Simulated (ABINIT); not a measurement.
Here is an ABINIT 10.8.3 (patched build) calculation.

The input run.abi:

```
# Pseudopotentials
pp_dirpath "./"
pseudos "Ca.GGA_PBE-JTH.xml, F.GGA_PBE-JTH.xml"

# Structure
acell 3.532502 4.167439 5.977778 Angstrom
rprim
     1.0000000000     0.0000000000     0.0000000000
     0.0000000000     1.0000000000     0.0000000000
     0.0000000000     0.0000000000     1.0000000000
ntypat 2
znucl 20 9
natom 6
typat 1 1 2 2 2 2
xred
     0.0000000000     0.8550330000     0.2019110000
     0.0000000000     0.1449670000     0.7019110000
     0.5000000000     0.9103650000     0.4800810000
     0.0000000000     0.3668200000     0.3510080000
     0.0000000000     0.6331800000     0.8510080000
     0.5000000000     0.0896350000     0.9800810000
chkprim 0
chksymtnons 0
tolsym 1.0e-6

# Plane-wave basis
ecut 23.0
pawecutdg 45.0
pawxcdev 0

# k points
kptopt 1
ngkpt 8 7 5
nshiftk 1
shiftk 0.0 0.0 0.0

# Exchange and correlation
ixc 11

# Bands and occupations
nband 29
occopt 3
tsmear 0.05 eV

# SCF cycle
nstep 100
tolvrs 1.0e-9

# Output
iomode 3
prtwf 0
prtden 0
prteig 0
prtebands 0
enunit 2
```

Potentials or basis: JTH PAW PBE v2.0.

The run is started by

```console
$ abinit run.abi > log 2>&1
```

Question: What does it give for the band gap on the k mesh?

Answer: 6.27 eV, indirect (least direct gap 6.64 eV).

Question: Predict the largest force.

Answer: 0.045 eV/Å.

Question: Predict the pressure.

Answer: -0.4 GPa.

Stress tensor (GPa, compression positive):
```
-0.08  0.00  0.00
 0.00 -0.54  0.00
 0.00  0.00 -0.43
```

Caveat: an odd mesh through Γ misses points on the zone boundary, where band edges often lie.

Run time: the PBE single point behind this (6 atoms in its input) took 4.3 min (wall time) on one thread of Arm Neoverse V2. The host was shared, so the time is rough.
